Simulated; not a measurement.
Relaxed sheet of HfS$_{2}$:

```
CELL_PARAMETERS angstrom
3.61789 0.00000 0.00000
-1.80895 3.13319 0.00000
0.00000 0.00000 31.82565
ATOMIC_POSITIONS crystal
S 0.66667 0.33333 0.45426
Hf 0.00000 0.00000 0.50000
S 0.33333 0.66667 0.54574
```

Level of theory: DFT PBE+D3(BJ), scalar-relativistic, plane waves, PAW. Settings: cutoff 420 eV, Γ-centred mesh 12×12×1 on the computed 3-atom cell, Gaussian smearing of 0.02 eV; no spin polarisation. No periodic images along c.

Atoms relax at each strain; stress is positive in compression. Unstrained: gap 1.21 eV, thickness 2.911 Å.

Q: How does it respond to strain along x (y held) of -2, +2, +5 %?

A:
```tsv
strain (%)	ΔE (meV/cell)	σxx (N/m)	σyy (N/m)	gap	thickness (Å)
-2	12.1	1.75	0.30	1.00 eV	2.943
+2	11.3	-1.55	-0.27	1.27 eV	2.877
+5	66.6	-3.59	-0.69	1.36 eV	2.829
```

Spin-orbit coupling is left out, which matters for the bands of heavy elements.

Timing: 5 of the runs behind this (inputs of 3 atoms) needed 49 s to 4.6 min of wall time each (median 3.1 min), on one thread of Arm Neoverse V2 or Intel Xeon at 2.5 GHz (Skylake/Cascade Lake). The hosts were shared, and the program was a development build.
